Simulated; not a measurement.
## BP with Gd replacing B — gradients and hyperfine constants around a point defect

Defect: Gd replacing B, neutral cell, 54 atoms; a supercell of BP (zinc blende type, F-43m) built from a structure deposited in the COD, with the ions relaxed around the defect (PBE).

Space group F-43m (No. 216); a = 13.6140 Å.

```
site  Wyckoff  site symmetry       x       y       z
  Gd       4a           -43m  0.0000  0.0000  0.0000
  B2      48h            ..m  0.1692  0.0016  0.1692
  B5      16e            .3m  0.3337  0.8337  0.1663
  B9      16e            .3m  0.6666  0.6666  0.3334
 B15      24f           2.mm  0.5000  0.6665  0.5000
 P28      16e            .3m  0.1049  0.8951  0.1049
 P29      24g           2.mm  0.2500  0.9186  0.2500
 P33      48h            ..m  0.5831  0.7498  0.4169
 P41      16e            .3m  0.4167  0.5833  0.4167
 P54       4c           -43m  0.7500  0.2500  0.7500
```

One atom of each set is listed; the run and its k-mesh use a cell of 54 atoms with edges of 9.63, 9.63, 9.63 Å.

The numbers come from a DFT calculation (PBE, plane waves and PAW, scalar-relativistic, collinear spin, 420 eV cutoff, Γ-centred 3×3×3 k-points, Fermi–Dirac smearing 0.01 eV). Start moments as typed (μB): 7 on each Gd, none on the rest.

Conventions: |V_zz| ≥ |V_yy| ≥ |V_xx|, η = (V_xx − V_yy)/V_zz, C_Q = eQV_zz/h.

Moments used: Q(157Gd) = 1350 mb; Q(11B) = 40.59 mb. A dash for C_Q marks nuclei without such a moment.

A_iso = (2μ₀/3) g_e μB g_N μN ρ_s(0)/(2S h), the Fermi-contact part, from the all-electron spin density at the nucleus; none is given for heavy atoms that carry spin.

**Question.** List the sites by distance from the defect with their parameters.

**Answer.** The cell carries 7 unpaired electrons (S = 7/2).

```
site  atoms alike  distance (Å)  to the next image (Å)  V_zz (10²¹ V/m²)     η  C_Q (MHz)  m (μB)  A_iso (MHz)
  Gd            1          0.00                   9.63              0.00     –          0    6.81            –
 P28            4          2.47                   7.74             -9.39  0.00          –   -0.01   -4.4 (31P)
  B2           12          3.26                   6.37             -0.31  1.00     -0.304    0.00    0.0 (11B)
 P33           12          3.76                   6.71             -0.45  0.65          –    0.00    1.1 (31P)
 B15            6          4.54                   7.17            -0.037  0.32     -0.036    0.00    0.0 (11B)
 P29            6          4.94                   4.94             -0.96  0.20          –    0.00   -0.3 (31P)
  B5            4          5.56                   5.56            -0.083  0.00     -0.082    0.00   -0.2 (11B)
 P41            4          5.90                   5.90             -0.44  0.00          –    0.00   -0.1 (31P)
```

The nearest sites are listed, then the nearest (where missing) and the farthest of each element: 8 of 10 sites, with |V_zz| up to 0.012 on the others.

In the pure host every site is cubic and has no gradient, so all of these come from the defect and its images; values under about 0.05 can also be noise of the relaxation.

The impurity has 4 P at 2.47 Å.

The defect repeats with the cell of 54 atoms, so it feels its images. P29, B5 and P41 lie about as near to a second image as to the first, so V_zz and η there (zeros too) aren't those beside a lone defect. The relaxation keeps the site symmetry -43m of the start, so the impurity can't leave its site; a start off the site could end lower. With a gap of 0.7 eV on this mesh, small gradients can still move by 0.1 × 10²¹ V/m² or more as the k-mesh gets denser. The cell keeps the host's lattice, and with the defect in it the PBE pressure is 8 GPa. Where η is near 1 the sign of V_zz means little. Semilocal functionals spread defect spins too far and underestimate core polarisation. Measured constants also hold orbital terms, which on transition-metal ions can be as large as the contact part and opposite in sign. On Gd A_iso is a small difference of large parts, and can be wrong severalfold and even in sign.

Time and hardware: the run behind this (54 atoms in its input) took 15 min of wall time on one thread of Arm Neoverse V1. Command: `dft run input.yaml --threads 1 --pin off --max-ram 3072MiB --backend cpu --events-out ev --progress --plain --runs-dir out`. The machine was shared, so the time is rough. The program was a development build.
